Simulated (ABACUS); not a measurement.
# Ac (P-1) in ABACUS: convergence with k mesh

Aim: find how far k mesh must go before the results for Ac settle, at PBEsol. This setting moves, with any that are tied to it; all else stays.

Program: ABACUS 3.10.1. These are calculated values, not measurements. Logs are shortened: lines on timing, memory, paths and dates and some standing lists are left out, and cuts for length are marked.

### 1 The cell of the first run

The typed cell holds 1 atom: a = 3.742 Å, b = 3.845 Å, c = 3.669 Å, α = 59.84°, β = 60.62°, γ = 60.03°.

The cell isn't the ideal one: cell strained at random.

### 2 With k mesh 1 × 1 × 1

The input, INPUT:

```
INPUT_PARAMETERS
suffix              Ac
calculation         scf
basis_type          lcao
pseudo_dir          ./
orbital_dir         ./
symmetry            1
dft_functional      pbesol
ecutwfc             100
pseudo_rcut         7
nspin               1
nbands              15
ks_solver           genelpa
smearing_method     mv
smearing_sigma      0.00734986
scf_thr             1e-07
scf_nmax            100
mixing_type         broyden
mixing_beta         0.7
cal_force           1
cal_stress          1
out_mul             1
```

The input, STRU:

```
ATOMIC_SPECIES
Ac 227.0277 Ac.upf

NUMERICAL_ORBITAL
Ac_confined-atom_8au_3s2p3d1f.orb

LATTICE_CONSTANT
1.8897261246

LATTICE_VECTORS
-0.0081250000 2.6028010000 2.6881350000
2.7090410000 -0.0478970000 2.7279070000
2.6269320000 2.5604640000 0.0342120000

ATOMIC_POSITIONS
Direct

Ac
0.0
1
0.0400620000 -0.0564650000 0.0776800000 1 1 1
```

The input, KPT:

```
K_POINTS
0
Gamma
1 1 1 0 0 0
```

Potentials or basis: PseudoDojo NC SR 0.4.1 PBE standard, unnamed-code NC actinides, DZP LCAO (the cutoffs set its grid).

The run is started by

```bash
$ OMP_NUM_THREADS=1 mpirun -np 4 abacus > log
```

running log:

```text
[... set-up lines left out ...]
 LCAO ALGORITHM --------------- ION=   1  ELEC=   1--------------------------------

 Density error is 0.0379933790113
----------------------------------------------------------
     Energy           Rydberg                 eV
----------------------------------------------------------
 E_KohnSham     -310.2192159164      -4220.7489655556
 E_Harris       -309.5293284832      -4211.3625654850
 E_Fermi        1.2805532570         17.4228208874
----------------------------------------------------------

 LCAO ALGORITHM --------------- ION=   1  ELEC=   2--------------------------------

 Density error is 0.0121485493791
----------------------------------------------------------
     Energy           Rydberg                 eV
----------------------------------------------------------
 E_KohnSham     -310.2199808553      -4220.7593730835
 E_Harris       -309.9869110034      -4217.5882950647
 E_Fermi        1.2884618466         17.5304227693
----------------------------------------------------------

 LCAO ALGORITHM --------------- ION=   1  ELEC=   3--------------------------------

 Density error is 0.00253339249447
----------------------------------------------------------
     Energy           Rydberg                 eV
----------------------------------------------------------
 E_KohnSham     -310.2200171416      -4220.7598667840
 E_Harris       -310.1868525551      -4220.3086394346
 E_Fermi        1.2905486339         17.5588149673
----------------------------------------------------------

 LCAO ALGORITHM --------------- ION=   1  ELEC=   4--------------------------------

 Density error is 0.00136623403836
----------------------------------------------------------
     Energy           Rydberg                 eV
----------------------------------------------------------
 E_KohnSham     -310.2200306732      -4220.7600508906
 E_Harris       -310.2161996417      -4220.7079270333
 E_Fermi        1.2908067370         17.5623266399
----------------------------------------------------------

 LCAO ALGORITHM --------------- ION=   1  ELEC=   5--------------------------------

 Density error is 0.000159554453445
----------------------------------------------------------
     Energy           Rydberg                 eV
----------------------------------------------------------
 E_KohnSham     -310.2200340265      -4220.7600965141
 E_Harris       -310.2185052323      -4220.7392962024
 E_Fermi        1.2907944258         17.5621591376
----------------------------------------------------------

 LCAO ALGORITHM --------------- ION=   1  ELEC=   6--------------------------------

 Density error is 3.89639341516e-05
----------------------------------------------------------
     Energy           Rydberg                 eV
----------------------------------------------------------
 E_KohnSham     -310.2200340422      -4220.7600967276
 E_Harris       -310.2197383972      -4220.7560742717
 E_Fermi        1.2907870354         17.5620585859
----------------------------------------------------------

 LCAO ALGORITHM --------------- ION=   1  ELEC=   7--------------------------------

 Density error is 2.85919594022e-06
----------------------------------------------------------
     Energy           Rydberg                 eV
----------------------------------------------------------
 E_KohnSham     -310.2200340429      -4220.7600967377
 E_Harris       -310.2200293166      -4220.7600324327
 E_Fermi        1.2907865681         17.5620522283
----------------------------------------------------------

 LCAO ALGORITHM --------------- ION=   1  ELEC=   8--------------------------------

 Density error is 6.55729816358e-07
----------------------------------------------------------
     Energy           Rydberg                 eV
----------------------------------------------------------
 E_KohnSham     -310.2200340430      -4220.7600967391
 E_Harris       -310.2200323546      -4220.7600737673
 E_Fermi        1.2907861949         17.5620471502
----------------------------------------------------------

 LCAO ALGORITHM --------------- ION=   1  ELEC=   9--------------------------------

 Density error is 4.72189908543e-08
----------------------------------------------------------
     Energy           Rydberg                 eV
----------------------------------------------------------
 E_KohnSham     -310.2200340430      -4220.7600967384
 E_KS(sigma->0) -310.2188279692      -4220.7436872633
 E_Harris       -310.2200340332      -4220.7600966055
 E_band         -39.4641546908       -536.9373705487
 E_one_elec     -146.0669412212      -1987.3426900399
 E_Hartree      70.8627949401        964.1377873914
 E_xc           -33.5959056888       -457.0957468387
 E_Ewald        -201.4175699256      -2740.4266283010
 E_entropy(-TS) -0.0024121475        -0.0328189502
 E_descf        0.0000000000         0.0000000000
 E_exx          0.0000000000         0.0000000000
 E_Fermi        1.2907861501         17.5620465411
----------------------------------------------------------

 charge density convergence is achieved
 final etot is -4220.7600967 eV
 EFERMI = 17.562046541 eV

 STATE ENERGY(eV) AND OCCUPATIONS    NSPIN == 1
 1/1 kpoint (Cartesian) = 0.0000 0.0000 0.0000 (1070 pws)
       1       -56.0663        2.00000
       2       -56.0533        2.00000
       3       -55.9841        2.00000
       4       -55.9400        2.00000
       5       -55.8624        2.00000
       6       -17.8986        2.00000
       7        2.82513        2.00000
       8        2.93562        2.00000
       9        3.05792        2.00000
      10        11.7433        2.00000
      11        17.5481       0.999998
      12        17.8521    2.11357e-06
      13        18.2763        0.00000
      14        19.9028        0.00000
      15        20.9969        0.00000

 correction force for each atom along direction 1 is 2.49024e-06
 correction force for each atom along direction 2 is 9.59847e-07
 correction force for each atom along direction 3 is -1.46098e-06
------------------------------------------------------------------------------------------
 TOTAL-FORCE (eV/Angstrom)
------------------------------------------------------------------------------------------
                       Ac1         0.0000000000         0.0000000000         0.0000000000
------------------------------------------------------------------------------------------

----------------------------------------------------------------
 TOTAL-STRESS (KBAR)
----------------------------------------------------------------
       817.7861675295      -154.5224887614       237.4625464813
      -154.5224887614       736.3225659993      -149.7009483108
       237.4625464813      -149.7009483108       782.0679880280
----------------------------------------------------------------
 TOTAL-PRESSURE: 778.725574 KBAR

 --------------------------------------------
 !FINAL_ETOT_IS -4220.7600967384332762 eV
 --------------------------------------------
```

Wall time 14 s (4 MPI ranks of Intel Xeon Platinum 8175M at 2.50GHz (Skylake/Cascade Lake), shared host); peak memory 0.4 GiB.

Results:

* Free energy: -4220.7601 eV
* Pressure: 77.9 GPa
* Band gap on the k mesh: none (metal or under the smearing width)

### 3 With k mesh 2 × 2 × 2

INPUT is that of step 2.

STRU is that of step 2.

The input, KPT:

```
K_POINTS
0
Gamma
2 2 2 0 0 0
```

Potentials or basis: PseudoDojo NC SR 0.4.1 PBE standard, unnamed-code NC actinides, DZP LCAO (the cutoffs set its grid).

The run is started by

```bash
$ OMP_NUM_THREADS=1 mpirun -np 4 abacus > log
```

It took 14 s on 4 MPI ranks of Intel Xeon Platinum 8175M at 2.50GHz (Skylake/Cascade Lake), shared host; peak memory 0.4 GiB.

Results:

| Quantity | Value |
| --- | --- |
| Free energy | -4225.2686 eV |
| Pressure | -7.8 GPa |
| Band gap on the k mesh | none (metal or under the smearing width) |

### 4 With k mesh 3 × 3 × 3

INPUT is that of step 3.

STRU is that of step 3.

The input, KPT:

```
K_POINTS
0
Gamma
3 3 3 0 0 0
```

The run is started by

```bash
$ OMP_NUM_THREADS=1 mpirun -np 4 abacus > log
```

It took 12 s on 4 MPI ranks of Intel Xeon Platinum 8175M at 2.50GHz (Skylake/Cascade Lake), shared host; peak memory 0.4 GiB.

What came out:

```yaml
Free_energy: -4223.2220 eV
Pressure: 0.5 GPa
Band_gap_on_the_k_mesh: none (metal or under the smearing width)
```

### 5 With k mesh 4 × 4 × 4

INPUT is that of step 4.

STRU is that of step 4.

The input, KPT:

```
K_POINTS
0
Gamma
4 4 4 0 0 0
```

The run is started by

```bash
$ OMP_NUM_THREADS=1 mpirun -np 4 abacus > log
```

Run time: 13 s. Hardware: 4 MPI ranks of Intel Xeon Platinum 8175M at 2.50GHz (Skylake/Cascade Lake), shared host; peak memory 0.4 GiB.

Results:

* Free energy: -4222.7561 eV
* Pressure: 4.9 GPa
* Band gap on the k mesh: none (metal or under the smearing width)

### 6 With k mesh 5 × 5 × 5

INPUT is that of step 5.

STRU is that of step 5.

The input, KPT:

```
K_POINTS
0
Gamma
5 5 5 0 0 0
```

Potentials or basis: PseudoDojo NC SR 0.4.1 PBE standard, unnamed-code NC actinides, DZP LCAO (the cutoffs set its grid).

The run is started by

```bash
$ OMP_NUM_THREADS=1 mpirun -np 4 abacus > log
```

Wall time 15 s (4 MPI ranks of Intel Xeon Platinum 8175M at 2.50GHz (Skylake/Cascade Lake), shared host); peak memory 0.4 GiB.

It converged, with:

```
Free energy            : -4222.7515 eV
Pressure               : 5.5 GPa
Band gap on the k mesh : none (metal or under the smearing width)
```

### 7 With k mesh 6 × 6 × 6

INPUT is that of step 6.

STRU is that of step 6.

The input, KPT:

```
K_POINTS
0
Gamma
6 6 6 0 0 0
```

The run is started by

```bash
$ OMP_NUM_THREADS=1 mpirun -np 4 abacus > log
```

Wall time 15 s (4 MPI ranks of Intel Xeon Platinum 8175M at 2.50GHz (Skylake/Cascade Lake), shared host); peak memory 0.44 GiB.

Results (log left out):

| Property | Result |
| --- | --- |
| Free energy | -4222.8817 eV |
| Pressure | 5.6 GPa |
| Band gap on the k mesh | none (metal or under the smearing width) |

### 8 With k mesh 7 × 7 × 7

INPUT is that of step 7.

STRU is that of step 7.

The input, KPT:

```
K_POINTS
0
Gamma
7 7 7 0 0 0
```

The run is started by

```bash
$ OMP_NUM_THREADS=1 mpirun -np 4 abacus > log
```

Wall time 16 s (4 MPI ranks of Intel Xeon Platinum 8175M at 2.50GHz (Skylake/Cascade Lake), shared host); peak memory 0.44 GiB.

It converged, with:

| Property | Result |
| --- | --- |
| Free energy | -4222.9294 eV |
| Pressure | 4.2 GPa |
| Band gap on the k mesh | none (metal or under the smearing width) |

### 9 With k mesh 9 × 9 × 9

INPUT is that of step 8.

STRU is that of step 8.

The input, KPT:

```
K_POINTS
0
Gamma
9 9 9 0 0 0
```

Potentials or basis: PseudoDojo NC SR 0.4.1 PBE standard, unnamed-code NC actinides, DZP LCAO (the cutoffs set its grid).

The run is started by

```bash
$ OMP_NUM_THREADS=1 mpirun -np 4 abacus > log
```

Run time: 18 s. Hardware: 4 MPI ranks of Intel Xeon Platinum 8175M at 2.50GHz (Skylake/Cascade Lake), shared host; peak memory 0.48 GiB.

It converged, with:

| Item | Value |
| --- | --- |
| Free energy | -4222.8775 eV |
| Pressure | 4.6 GPa |
| Band gap on the k mesh | none (metal or under the smearing width) |

### 10 With k mesh 10 × 10 × 10

INPUT is that of step 9.

STRU is that of step 9.

The input, KPT:

```
K_POINTS
0
Gamma
10 10 10 0 0 0
```

The run is started by

```bash
$ OMP_NUM_THREADS=1 mpirun -np 4 abacus > log
```

It took 18 s on 4 MPI ranks of Intel Xeon Platinum 8175M at 2.50GHz (Skylake/Cascade Lake), shared host; peak memory 0.48 GiB.

Results (log left out):

| Property | Result |
| --- | --- |
| Free energy | -4222.8755 eV |
| Pressure | 4.9 GPa |
| Band gap on the k mesh | none (metal or under the smearing width) |

### 11 Result

```tsv
k mesh	energy less the tightest run, at zero smearing (meV/atom)	pressure (GPa)	SCF cycles	CPU time (s)
1 × 1 × 1	2131.57	77.87	9	56
2 × 2 × 2	-2389.48	-7.75	9	55
3 × 3 × 3	-344.91	0.51	7	49
4 × 4 × 4	117.72	4.94	7	52
5 × 5 × 5	125.77	5.50	8	61
6 × 6 × 6	-7.14	5.55	7	59
7 × 7 × 7	-53.92	4.20	7	63
9 × 9 × 9	-2.71	4.63	7	71
10 × 10 × 10	0.00	4.86	7	73
```

Not settled before the last step: the energy (to 1 meV/atom), the pressure (to 0.1 GPa). Meshes of other sizes hit other points, so gaps and Fermi surfaces needn't settle smoothly. The tightest run that finished is the yardstick and may itself not be fully converged.

Caveats: the atomic orbitals were generated for these runs and aren't a published set; the potentials were made for another functional, which shifts forces and pressure; spin-orbit coupling is left out, which moves the levels of the heavy elements; the basis of atomic orbitals isn't converged, which shifts pressures, moduli and gaps.
